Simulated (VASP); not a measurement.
# HgS (F-43m) in VASP: further runs, part 2 of 3

VASP 6.6.1. The steps go on from the part before.

## (3) Single point, PBE

INCAR

```
SYSTEM = HgS
ALGO = Normal
EDIFF = 1E-6
ENCUT = 520
GGA = PE
ISIF = 2
ISMEAR = 0
LASPH = .True.
LCHARG = .False.
LREAL = .False.
LWAVE = .False.
NBANDS = 16
NELM = 100
PREC = Accurate
SIGMA = 0.012
```

KPOINTS

```
k-points
0
Gamma
  8 8 8
  0 0 0
```

POSCAR

```
HgS
1.0
    0.0000000000      2.9258500000      2.9258500000
    2.9258500000      0.0000000000      2.9258500000
    2.9258500000      2.9258500000      0.0000000000
Hg S
1 1
Direct
    0.0000000000      0.0000000000      0.0000000000
    0.7500000000      0.7500000000      0.7500000000
```

Potentials or basis: VASP PAW PBE potentials, release 64 (Hg, S).

The run is started by

```
> cat potpaw_PBE.64/Hg/POTCAR potpaw_PBE.64/S/POTCAR > POTCAR
> mpirun -np 1 vasp_std > vasp.out
```

OUTCAR:

```text
SYSTEM = HgS
   EDIFF = 1E-6
   ENCUT = 520
   GGA = PE
   ISIF = 2
   ISMEAR = 0
   LASPH = .True.
   LREAL = .False.
   NELM = 100
   PREC = Accurate

 ion  position               nearest neighbor table
   1  0.000  0.000  0.000-   2 2.53   2 2.53   2 2.53   2 2.53
   2  0.750  0.750  0.750-   1 2.53   1 2.53   1 2.53   1 2.53

  LATTYP: Found a face centered cubic cell.
 ALAT       =     5.8517000000

  Lattice vectors:

 A1 = (   0.0000000000,   2.9258500000,   2.9258500000)
 A2 = (   2.9258500000,   0.0000000000,   2.9258500000)
 A3 = (   2.9258500000,   2.9258500000,   0.0000000000)

Analysis of symmetry for initial positions (statically):
=====================================================================
 Subroutine PRICEL returns:
 Original cell was already a primitive cell.

 Routine SETGRP: Setting up the symmetry group for a
 face centered cubic supercell.

 Subroutine GETGRP returns: Found 24 space group operations
 (whereof 24 operations were pure point group operations)
 out of a pool of 48 trial point group operations.

The static configuration has the point symmetry T_d .

Analysis of symmetry for dynamics (positions and initial velocities):
=====================================================================
 Subroutine PRICEL returns:
 Original cell was already a primitive cell.

 Routine SETGRP: Setting up the symmetry group for a
 face centered cubic supercell.

 Subroutine GETGRP returns: Found 24 space group operations
 (whereof 24 operations were pure point group operations)
 out of a pool of 48 trial point group operations.

The dynamic configuration has the point symmetry T_d .

 Subroutine INISYM returns: Found 24 space group operations
 (whereof 24 operations are pure point group operations),
 and found     1 'primitive' translations

----------------------------------------------------------------------------------------

                                     Primitive cell

  volume of cell :      50.0941

  direct lattice vectors                    reciprocal lattice vectors
     0.000000000  2.925850000  2.925850000    -0.170890510  0.170890510  0.170890510
     2.925850000  0.000000000  2.925850000     0.170890510 -0.170890510  0.170890510
     2.925850000  2.925850000  0.000000000     0.170890510  0.170890510 -0.170890510

  length of vectors
     4.137776751  4.137776751  4.137776751     0.295991047  0.295991047  0.295991047

  position of ions in fractional coordinates (direct lattice)
     0.000000000  0.000000000  0.000000000
     0.750000000  0.750000000  0.750000000

  ion indices of the primitive-cell ions
   primitive index   ion index
                 1           1
                 2           2

----------------------------------------------------------------------------------------

 KPOINTS: k-points

Automatic generation of k-mesh.
 Grid dimensions read from file:
 generate k-points for:    8    8    8

 Generating k-lattice:

  Cartesian coordinates                     Fractional coordinates (reciprocal lattice)
    -0.021361314  0.021361314  0.021361314     0.125000000  0.000000000  0.000000000
     0.021361314 -0.021361314  0.021361314     0.000000000  0.125000000  0.000000000
     0.021361314  0.021361314 -0.021361314     0.000000000  0.000000000  0.125000000

  Length of vectors
     0.036998881  0.036998881  0.036998881

  Shift w.r.t. Gamma in fractional coordinates (k-lattice)
     0.000000000  0.000000000  0.000000000

 Subroutine IBZKPT returns following result:
 ===========================================

 Found     29 irreducible k-points:

 Following reciprocal coordinates:
            Coordinates               Weight
  0.000000  0.000000  0.000000      1.000000
  0.125000  0.000000  0.000000      8.000000
  0.250000  0.000000  0.000000      8.000000
  0.375000  0.000000  0.000000      8.000000
  0.500000  0.000000  0.000000      4.000000
  0.125000  0.125000  0.000000      6.000000
[... 16 lines left out ...]
  0.500000  0.250000  0.125000     48.000000
 -0.375000  0.250000  0.125000     24.000000
 [... further k-points ...]
   k-points           NKPTS =     29   k-points in BZ     NKDIM =     29   number of bands    NBANDS=     16
   number of dos      NEDOS =    301   number of ions     NIONS =      2
   total plane-waves  NPLWV =  32768
   dimension x,y,z NGX =    32 NGY =   32 NGZ =   32
   dimension x,y,z NGXF=    64 NGYF=   64 NGZF=   64
   ions per type =               1   1
   NGX,Y,Z   is equivalent  to a cutoff of  12.86, 12.86, 12.86 a.u.
   NGXF,Y,Z  is equivalent  to a cutoff of  25.71, 25.71, 25.71 a.u.
 SYSTEM =  HgS
   PREC   = accura    normal or accurate (medium, high low for compatibility)
   ISTART =      0    job   : 0-new  1-cont  2-samecut
   ICHARG =      2    charge: 1-file 2-atom 10-const
   ISPIN  =      1    spin polarized calculation?
   LNONCOLLINEAR =      F non collinear calculations
   LSORBIT =      F    spin-orbit coupling
   LASPH  =      T    aspherical Exc in radial PAW
   ENCUT  =  520.0 eV  38.22 Ry    6.18 a.u.   7.69  7.69  7.69*2*pi/ulx,y,z
   NELM   =    100;   NELMIN=  2; NELMDL= -5     # of ELM steps
   EDIFF  = 0.1E-05   stopping-criterion for ELM
   LREAL  =      F    real-space projection
   EDIFFG = 0.1E-04   stopping-criterion for IOM
   NSW    =      0    number of steps for IOM
   IBRION =     -1    ionic relax: 0-MD 1-quasi-New 2-CG
   NFREE  =      0    steps in history (QN), initial steepest desc. (CG)
   ISIF   =      2    stress and relaxation
   ISYM   =      2    0-nonsym 1-usesym 2-fastsym
   POTIM  = 0.5000    time-step for ionic-motion
   TEBEG  =    0.0;   TEEND  =   0.0 temperature during run
   PSTRESS=    0.0 pullay stress
   NELECT =      18.0000    total number of electrons
   NUPDOWN=      -1.0000    fix difference up-down
   EMIN   =  10.00;   EMAX   =-10.00  energy-range for DOS
   EFERMI =   0.00;   METHOD = LEGACY
   ISMEAR =     0;   SIGMA  =   0.01  broadening in eV -4-tet -1-fermi 0-gaus
   EFERMI_NEDOS =   21; number of points for ismear=-14 and -15
   IALGO  =     38    algorithm
   IMIX   =      4    mixing-type and parameters
     AMIX     =   0.40;   BMIX     =  1.00
     AMIX_MAG =   1.60;   BMIX_MAG =  1.00
  volume/ion in A,a.u.               =      25.05       169.03
  Fermi-wavevector in a.u.,A,eV,Ry     =   1.163868  2.199391 18.430288  1.354588
  Thomas-Fermi vector in A             =   2.300412
   LORBIT       =      0    0 simple, 1 ext, 2 COOP (PROOUT), +10 PAW based schemes
   GGA     = PE    functional components
   LHFCALC =     F    Hartree Fock is set to
   AEXX    =    0.0000 exact exchange contribution
   IVDW    =     0    specifies the selected vdW correction
   LEPSILON=     F    determine dielectric tensor
   LRPA    =     F    only Hartree local field effects (RPA)
 non-spin polarized calculation
 Gauss-broadening in eV      SIGMA  =   0.01
  energy-cutoff  :      520.00
  volume of cell :       50.09
 maximum number of plane-waves:      1365
   NGX = 15   NGY = 15   NGZ = 15

 number of electron      17.9999999 magnetization

 Free energy of the ion-electron system (eV)
  ---------------------------------------------------
  ext. energy  EPLUGINS =         0.00000000
  ---------------------------------------------------
  free energy    TOTEN  =        -4.50126833 eV

  energy without entropy =       -4.50123218  energy(sigma->0) =       -4.50125026

 E-fermi :   2.1429     XC(G=0):  -9.2968

 val. band max:        2.1392415535   @ k =   0.0000   0.0000   0.0000
 cond. band min:       2.9422998819   @ k =   0.1250   0.0000   0.0000
 fundamental gap:      0.8030583284
 Fermi energy:         2.1428962918

 k-point     1 :       0.0000    0.0000    0.0000
  band No.  band energies     occupation
      1     -11.1496      2.00000
      2      -4.9672      2.00000
      3      -4.9672      2.00000
      4      -4.9672      2.00000
      5      -4.0537      2.00000
      6      -4.0537      2.00000
[... 8 lines left out ...]
     15      13.7203      0.00000
     16      13.7203      0.00000
[... 419 lines left out ...]
 k-point    24 :      -0.3750    0.2500    0.1250
  band No.  band energies     occupation
      1     -10.5185      2.00000
      2      -4.7066      2.00000
      3      -4.6283      2.00000
      4      -4.1303      2.00000
      5      -4.0245      2.00000
      6      -3.5995      2.00000
[... 8 lines left out ...]
     15      14.0793      0.00000
     16      14.8411      0.00000

 [... further k-points ...]

------------------------ aborting loop because EDIFF is reached ----------------------------------------

  FORCE on cell =-STRESS in cart. coord.  units (eV):
  Direction    XX          YY          ZZ          XY          YZ          ZX
  --------------------------------------------------------------------------------------
  -------------------------------------------------------------------------------------
  Total        1.4301907      1.4301907      1.4301907      0.0000000     -0.0000000      0.0000000
  in kB       45.7423389     45.7423389     45.7423389      0.0000000     -0.0000000      0.0000000
  external PRESSURE =      45.7423389 kB  Pullay stress =       0.0000000 kB

 VOLUME and BASIS-vectors are now :
 -----------------------------------------------------------------------------
  energy-cutoff  :      520.00
  volume of cell :       50.09
      direct lattice vectors                 reciprocal lattice vectors
     0.000000000  2.925850000  2.925850000    -0.170890510  0.170890510  0.170890510
     2.925850000  0.000000000  2.925850000     0.170890510 -0.170890510  0.170890510
     2.925850000  2.925850000  0.000000000     0.170890510  0.170890510 -0.170890510

 POSITION                                       TOTAL-FORCE (eV/Angst)
 -----------------------------------------------------------------------------------
      0.00000      0.00000      0.00000         0.000000     -0.000000      0.000000
      4.38877      4.38877      4.38877        -0.000000      0.000000     -0.000000
 -----------------------------------------------------------------------------------
    total drift:                                0.000000      0.000000      0.000000

  FREE ENERGIE OF THE ION-ELECTRON SYSTEM (eV)
  ---------------------------------------------------
  free  energy   TOTEN  =        -4.5012683340 eV

  energy  without entropy=       -4.5012321788  energy(sigma->0) =       -4.50125026
```

OSZICAR:

```text
N       E                     dE             d eps       ncg     rms          rms(c)
DAV:   1     0.112433689420E+03    0.11243E+03   -0.85968E+03   928   0.101E+03
DAV:   2    -0.921407980566E+00   -0.11336E+03   -0.10598E+03  1152   0.247E+02
DAV:   3    -0.492649076016E+01   -0.40051E+01   -0.39965E+01  1128   0.479E+01
DAV:   4    -0.495247161948E+01   -0.25981E-01   -0.25978E-01  1224   0.390E+00
DAV:   5    -0.495282439520E+01   -0.35278E-03   -0.35277E-03  1104   0.439E-01    0.107E+01
DAV:   6    -0.451262076513E+01    0.44020E+00   -0.72690E-01  1376   0.123E+01    0.818E+00
DAV:   7    -0.450339607184E+01    0.92247E-02   -0.16935E-01  1184   0.293E+00    0.360E+00
DAV:   8    -0.450148699176E+01    0.19091E-02   -0.18416E-02  1104   0.172E+00    0.265E-01
DAV:   9    -0.450121748899E+01    0.26950E-03   -0.20305E-03  1112   0.702E-01    0.671E-02
DAV:  10    -0.450124191210E+01   -0.24423E-04   -0.19096E-04  1152   0.153E-01    0.601E-02
DAV:  11    -0.450126049564E+01   -0.18584E-04   -0.30003E-05  1176   0.497E-02    0.276E-02
DAV:  12    -0.450126807237E+01   -0.75767E-05   -0.99078E-06  1016   0.215E-02    0.117E-02
DAV:  13    -0.450126833404E+01   -0.26167E-06   -0.45879E-07  1040   0.542E-03
   1 F= -.45012683E+01 E0= -.45012503E+01  d E =-.361552E-04
```

Wall time 44 s (1 thread of Intel Xeon Platinum 8175M at 2.50GHz (Skylake/Cascade Lake), shared host); peak memory 0.18 GiB.

What came out:

```
Free energy            : -4.5013 eV
Pressure               : 4.6 GPa
Band gap on the k mesh : none (metal or under the smearing width)
```

Levels at points of the mesh, in eV from the Fermi level:
```
           k point  band 5  band 6  band 7  band 8  band 9  band 10  band 11  band 12  band 13  band 14
(0.00, 0.00, 0.00)   -6.20   -6.20   -0.45    0.00    0.00     0.00     6.02     6.02     6.02     9.96
(0.50, 0.00, 0.00)   -6.13   -5.79   -5.53   -0.98   -0.98     1.60     6.76     6.76     6.95    10.22
(0.50, 0.50, 0.00)   -6.04   -5.77   -4.87   -2.34   -2.34     3.22     3.43     8.56    10.26    10.26
```

Spin-orbit coupling is left out, which matters for the levels of Hg.

[end of part 2 of 3]
